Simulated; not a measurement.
## ScCu: computed properties

Method: DFT PBE, scalar-relativistic, plane waves, PAW.

Cutoff 420 eV; k points 14×14×14 on the computed 2-atom cell (Γ-centred); Gaussian smearing, width 0.10 eV; no spin polarisation.

The structure is relaxed at this level of theory with its symmetry kept. Whether it is the stable form of this composition wasn't checked.

```cif
data_structure
_symmetry_space_group_name_H-M 'Pm-3m'
_symmetry_Int_Tables_number 221
_cell_length_a 3.2587
_cell_length_b 3.2587
_cell_length_c 3.2587
_cell_angle_alpha 90.000
_cell_angle_beta 90.000
_cell_angle_gamma 90.000
_cell_volume 34.60
loop_
_atom_site_label
_atom_site_type_symbol
_atom_site_symmetry_multiplicity
_atom_site_Wyckoff_symbol
_atom_site_fract_x
_atom_site_fract_y
_atom_site_fract_z
_atom_site_occupancy
Sc1 Sc 1 b 0.50000 0.50000 0.50000 1
Cu1 Cu 1 a 0.00000 0.00000 0.00000 1
```

```json
{
  "Space group": "Pm-3m (No. 221)",
  "Volume per atom": "17.30 Å³",
  "Formation energy from the elements' standard states (uncorrected)": "-0.284 eV/atom",
  "Kohn–Sham band gap": "none (metal)",
  "Density of states at the Fermi level": "1.31 states/eV per cell",
  "Löwdin character within 0.5 eV of the Fermi level": "Sc 3d 72 %, Cu 3d 8 %, unprojected 15 %",
  "Bulk modulus": "89 GPa",
  "Its pressure derivative": "4.2",
  "Bader charges (e)": "Sc (1 in the cell) 1.38, Cu (1 in the cell) -1.38"
}
```

Cost: 11 of the runs behind this took 4.2 to 23 s of wall time each (median 4.6 s), on one thread of Arm Neoverse V1 (where recorded). Of these: PBE single point (8 runs), 4.2 to 22 s each; PBE cell relaxation, 23 s. This isn't a like-for-like benchmark. Some hosts were shared, and the program was a development build.
